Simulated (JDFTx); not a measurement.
# WO2 (P4_2/mnm) in JDFTx: reference runs

Reference runs on WO2: the cell as given.

All numbers are computed with JDFTx 1.7.0 (patched build); they aren't measurements. Logs are shortened: lines on timing, memory, paths and dates and some standing lists are left out, and cuts for length are marked. The log counts tension as positive stress, the text compression.

**1. The structure**

It takes space group P4_2/mnm (No. 136, tetragonal). The conventional cell has a = 4.860 Å, b = 4.860 Å, c = 2.770 Å, α = 90.00°, β = 90.00°, γ = 90.00°. W (site symmetry mmm) has 6 O at 1.95 to 2.06 Å as nearest neighbours. O (site symmetry m2m) is surrounded by 3 W at 1.95 to 2.06 Å.

**2. Single point, PBEsol**

File WO2.in:

```
lattice \
    9.1840689657     0.0000000000     0.0000000000 \
    0.0000000000     9.1840689657     0.0000000000 \
    0.0000000000     0.0000000000     5.2345413652
coords-type Lattice
ion W      0.5000000000     0.5000000000     0.5000000000 1
ion W      0.0000000000     0.0000000000     0.0000000000 1
ion O      0.8000000000     0.2000000000     0.5000000000 1
ion O      0.7000000000     0.7000000000     0.0000000000 1
ion O      0.2000000000     0.8000000000     0.5000000000 1
ion O      0.3000000000     0.3000000000     0.0000000000 1

ion-species pseudo/W.upf
ion-species pseudo/O.upf
elec-cutoff 42 336
elec-ex-corr gga-PBEsol
kpoint-folding 6 6 10
elec-smearing Fermi 0.0018374661
elec-n-bands 34
electronic-SCF nIterations 100 energyDiffThreshold 1e-09
electronic-minimize nIterations 30 energyDiffThreshold 1e-7
converge-empty-states yes
forces-output-coords Cartesian

dump-name run.$VAR
dump End Ecomponents EigStats BandEigs Kpoints Forces Stress
```

Potentials or basis: PseudoDojo-SR-PBEsol-0.4.1-standard with smoothed tails.

Command:

```console
$ jdftx -c 1 -i WO2.in -o WO2.out
```

Log:

```text
*************** JDFTx 1.7.0 (patched build) ***************

Input parsed successfully to the following command list (including defaults):
[... the input with its defaults ...]

---------- Setting up symmetries ----------

Found 16 point-group symmetries of the bravais lattice
Found 16 space-group symmetries with basis
Applied RMS atom displacement 1.04066e-16 bohrs to make symmetries exact.

---------- Initializing the Grid ----------
R =
[      9.18407            0            0  ]
[            0      9.18407            0  ]
[            0            0      5.23454  ]
unit cell volume = 441.519
G =
[    0.68414          0          0  ]
[          0    0.68414          0  ]
[          0          0    1.20033  ]
Minimum fftbox size, Smin = [  76  76  44  ]
Chosen fftbox size, S = [  80  80  48  ]

---------- Initializing tighter grid for wavefunction operations ----------
R =
[      9.18407            0            0  ]
[            0      9.18407            0  ]
[            0            0      5.23454  ]
unit cell volume = 441.519
G =
[    0.68414          0          0  ]
[          0    0.68414          0  ]
[          0          0    1.20033  ]
Minimum fftbox size, Smin = [  56  56  32  ]
Chosen fftbox size, S = [  56  56  32  ]

---------- Exchange Correlation functional ----------
Initalized PBEsol GGA exchange.
Initalized PBEsol GGA correlation.

---------- Setting up pseudopotentials ----------
Width of ionic core gaussian charges (only for fluid interactions / plotting) set to 0

Reading pseudopotential file 'pseudo/W.upf':
  'W' pseudopotential, 'PBESOL' functional
  Generated using ONCVPSP code by D. R. Hamann
  14 valence electrons, 4 orbitals, 8 projectors, 1001 radial grid points, with lMax = 3
    5S    l: 0   occupation:  2.0   eigenvalue: -2.907164
    5P    l: 1   occupation:  6.0   eigenvalue: -1.588366
    5D    l: 2   occupation:  4.0   eigenvalue: -0.165815
    6S    l: 0   occupation:  2.0   eigenvalue: -0.211168
  Core radius for overlap checks: 2.00 bohrs.

Reading pseudopotential file 'pseudo/O.upf':
  'O' pseudopotential, 'PBESOL' functional
  Generated using ONCVPSP code by D. R. Hamann
  6 valence electrons, 2 orbitals, 5 projectors, 936 radial grid points, with lMax = 2
    2S    l: 0   occupation:  2.0   eigenvalue: -0.874950
    2P    l: 1   occupation:  4.0   eigenvalue: -0.329796
  Core radius for overlap checks: 1.39 bohrs.

Initialized 2 species with 6 total atoms.

Folded 1 k-points by 6x6x10 to 360 k-points.

---------- Setting up k-points, bands, fillings ----------
Reduced to 60 k-points under symmetry.
Computing the number of bands and number of electrons
Calculating initial fillings.
nElectrons:  52.000000   nBands: 34   nStates: 60

----- Setting up reduced wavefunction bases (one per k-point) -----
average nbasis = 5740.047 , ideal nbasis = 5740.065

---------- Setting up ewald sum ----------
Optimum gaussian width for ewald sums = 2.253553 bohr.
Real space sum over 1053 unit cells with max indices [  4  4  6  ]
Reciprocal space sum over 3179 terms with max indices [  8  8  5  ]

---------- Allocating electronic variables ----------
Initializing wave functions:  linear combination of atomic orbitals
W pseudo-atom occupations:   s ( 2 2 )  p ( 6 )  d ( 4 )
O pseudo-atom occupations:   s ( 2 )  p ( 4 )
	FillingsUpdate:  mu: +0.611224863  nElectrons: 52.000000
LCAOMinimize: Iter:   0  F: -201.4570624628382802  |grad|_K:  5.096e-03  alpha:  1.000e+00
	FillingsUpdate:  mu: +0.568214336  nElectrons: 52.000000
LCAOMinimize: Iter:   1  F: -201.7864585185741646  |grad|_K:  3.011e-03  alpha:  1.791e-01  linmin: -2.696e-01  cgtest:  8.781e-01
LCAOMinimize: Encountered beta<0, resetting CG.
[... 15 lines of inner loops ...]
LCAOMinimize: Iter:   7  F: -201.9181135890442533  |grad|_K:  3.576e-07  alpha:  3.156e-01  linmin: -6.054e-05  cgtest: -1.345e-03
	FillingsUpdate:  mu: +0.571544928  nElectrons: 52.000000
LCAOMinimize: Iter:   8  F: -201.9181135933400526  |grad|_K:  2.795e-08  alpha:  8.177e-01  linmin: -2.255e-03  cgtest:  1.832e-02
LCAOMinimize: Converged (|Delta F|<1.000000e-06 for 2 iters).

-------- Electronic minimization -----------
Will mix electronic density at each iteration.
	FillingsUpdate:  mu: +0.571544928  nElectrons: 52.000000
	FillingsUpdate:  mu: +0.559450458  nElectrons: 52.000000
SCF: Cycle:  0   F: -202.147495195757642   dF: -2.294e-01   |Residual|: 2.454e-01   |deigs|: 1.216e-02
	FillingsUpdate:  mu: +0.558195547  nElectrons: 52.000000
SCF: Cycle:  1   F: -202.187365082203826   dF: -3.987e-02   |Residual|: 7.440e-02   |deigs|: 1.624e-02
	FillingsUpdate:  mu: +0.554213881  nElectrons: 52.000000
SCF: Cycle:  2   F: -202.190992932846569   dF: -3.628e-03   |Residual|: 3.809e-02   |deigs|: 6.498e-03
	FillingsUpdate:  mu: +0.552649602  nElectrons: 52.000000
SCF: Cycle:  3   F: -202.191338043597142   dF: -3.451e-04   |Residual|: 7.586e-03   |deigs|: 1.983e-03
	FillingsUpdate:  mu: +0.553385569  nElectrons: 52.000000
SCF: Cycle:  4   F: -202.191353589664658   dF: -1.555e-05   |Residual|: 2.280e-03   |deigs|: 9.557e-04
	FillingsUpdate:  mu: +0.553489871  nElectrons: 52.000000
SCF: Cycle:  5   F: -202.191356455163856   dF: -2.865e-06   |Residual|: 6.319e-04   |deigs|: 1.275e-04
	FillingsUpdate:  mu: +0.553554396  nElectrons: 52.000000
SCF: Cycle:  6   F: -202.191357395378958   dF: -9.402e-07   |Residual|: 2.491e-04   |deigs|: 5.824e-05
	FillingsUpdate:  mu: +0.553608529  nElectrons: 52.000000
SCF: Cycle:  7   F: -202.191357851273551   dF: -4.559e-07   |Residual|: 1.334e-04   |deigs|: 5.387e-05
	FillingsUpdate:  mu: +0.553593556  nElectrons: 52.000000
SCF: Cycle:  8   F: -202.191358072416648   dF: -2.211e-07   |Residual|: 3.858e-05   |deigs|: 2.016e-05
	FillingsUpdate:  mu: +0.553593448  nElectrons: 52.000000
SCF: Cycle:  9   F: -202.191358179377602   dF: -1.070e-07   |Residual|: 3.092e-05   |deigs|: 7.849e-06
	FillingsUpdate:  mu: +0.553593674  nElectrons: 52.000000
SCF: Cycle: 10   F: -202.191358231696711   dF: -5.232e-08   |Residual|: 2.116e-05   |deigs|: 7.253e-06
	FillingsUpdate:  mu: +0.553594929  nElectrons: 52.000000
SCF: Cycle: 11   F: -202.191358261361358   dF: -2.966e-08   |Residual|: 9.382e-06   |deigs|: 7.374e-06
	FillingsUpdate:  mu: +0.553594172  nElectrons: 52.000000
SCF: Cycle: 12   F: -202.191358276115039   dF: -1.475e-08   |Residual|: 7.669e-06   |deigs|: 7.337e-06
	FillingsUpdate:  mu: +0.553594008  nElectrons: 52.000000
SCF: Cycle: 13   F: -202.191358283729443   dF: -7.614e-09   |Residual|: 1.529e-05   |deigs|: 6.258e-06
	FillingsUpdate:  mu: +0.553594324  nElectrons: 52.000000
SCF: Cycle: 14   F: -202.191358287318025   dF: -3.589e-09   |Residual|: 1.355e-05   |deigs|: 5.521e-06
	FillingsUpdate:  mu: +0.553594416  nElectrons: 52.000000
SCF: Cycle: 15   F: -202.191358289064169   dF: -1.746e-09   |Residual|: 1.242e-05   |deigs|: 5.074e-06
	FillingsUpdate:  mu: +0.553594449  nElectrons: 52.000000
SCF: Cycle: 16   F: -202.191358289952944   dF: -8.888e-10   |Residual|: 1.170e-05   |deigs|: 4.808e-06
	FillingsUpdate:  mu: +0.553594494  nElectrons: 52.000000
SCF: Cycle: 17   F: -202.191358290330157   dF: -3.772e-10   |Residual|: 1.088e-05   |deigs|: 4.514e-06
SCF: Converged (|Delta E|<1.000000e-09 for 2 iters).

Setting wave functions to eigenvectors of Hamiltonian
Converging empty states (this may take a while):
EmptyStates: None of the convergence criteria satisfied.
|deigs|: 9.234e-05

# Stress tensor in Cartesian coordinates [Eh/a0^3]:
[ -0.000311517            0            0  ]
[            0 -0.000311517            0  ]
[            0            0 -0.000503067  ]

# Ionic positions in lattice coordinates:
ion W   0.500000000000000   0.500000000000000   0.500000000000000 1
ion W   0.000000000000000   0.000000000000000   0.000000000000000 1
ion O   0.800000000000000   0.200000000000000   0.500000000000000 1
ion O   0.700000000000000   0.700000000000000   0.000000000000000 1
ion O   0.200000000000000   0.800000000000000   0.500000000000000 1
ion O   0.300000000000000   0.300000000000000   0.000000000000000 1

# Forces in Cartesian coordinates:
force W   0.000000000000000   0.000000000000000   0.000000000000000 1
force W   0.000000000000000  -0.000000000000000   0.000000000000000 1
force O  -0.048251225135887   0.048251225135886  -0.000000000000000 1
force O   0.048251225135886   0.048251225135886  -0.000000000000000 1
force O   0.048251225135886  -0.048251225135887  -0.000000000000000 1
force O  -0.048251225135887  -0.048251225135887  -0.000000000000000 1

# Energy components:
   Eewald =     -155.9134803026050236
       EH =       41.4618143842231106
     Eloc =     -153.8511308469005030
      Enl =       14.8725489507951849
      Exc =      -49.4932459801236178
 Exc_core =       15.4830475216323080
       KE =       85.2498277496084569
-------------------------------------
     Etot =     -202.1906185233700626
       TS =        0.0007397669600865
-------------------------------------
        F =     -202.1913582903301574

IonicMinimize: Iter:   0  F: -202.191358290330157  |grad|_K:  3.217e-02
IonicMinimize: None of the convergence criteria satisfied after 0 iterations.

#--- Lowdin population analysis ---
# oxidation-state W +1.301 +1.301
# oxidation-state O -0.596 -0.596 -0.596 -0.596

Dumping 'run.eigStats' ...
	eMin: -2.227802 at state 0 ( [ +0.000000 +0.000000 +0.000000 ] spin 0 )
	HOMO: +0.553056 at state 7 ( [ +0.000000 +0.166667 +0.100000 ] spin 0 )
	mu  : +0.553595
	LUMO: +0.553849 at state 45 ( [ +0.333333 +0.333333 +0.300000 ] spin 0 )
	eMax: +0.849574 at state 23 ( [ +0.000000 +0.500000 +0.500000 ] spin 0 )
	HOMO-LUMO gap: +0.000793
	Optical gap  : +0.006900 at state 46 ( [ +0.333333 +0.333333 +0.400000 ] spin 0 )
WARNING: the last solve of the electrons (or of bands or displaced states from it) ended unconverged.
Done!
```

It took 11 min on 1 thread of Arm Neoverse V2, shared host; peak memory 0.87 GiB.

Results:

* Free energy: -5501.9071 eV
* Pressure: 11.0 GPa
* Largest force: 3.509 eV/Å
* Band gap on the k mesh: none (metal or under the smearing width)
* Loewdin charges: W +1.30; O -0.60 e

Forces in eV/Å, atoms in the order of the input:
```
W    0.000  0.000  0.000
W    0.000  0.000  0.000
O   -2.481  2.481  0.000
O    2.481  2.481  0.000
O    2.481 -2.481  0.000
O   -2.481 -2.481  0.000
```

Stress tensor (GPa, compression positive):
```
 9.17  0.00  0.00
 0.00  9.17  0.00
 0.00  0.00 14.80
```

Caveat: the empty levels aren't tightly converged; forces of over 1 eV/Å show positions far from the minimum, so gaps and moduli don't describe the material at rest. Spin-orbit coupling is left out, which matters for the levels of W.
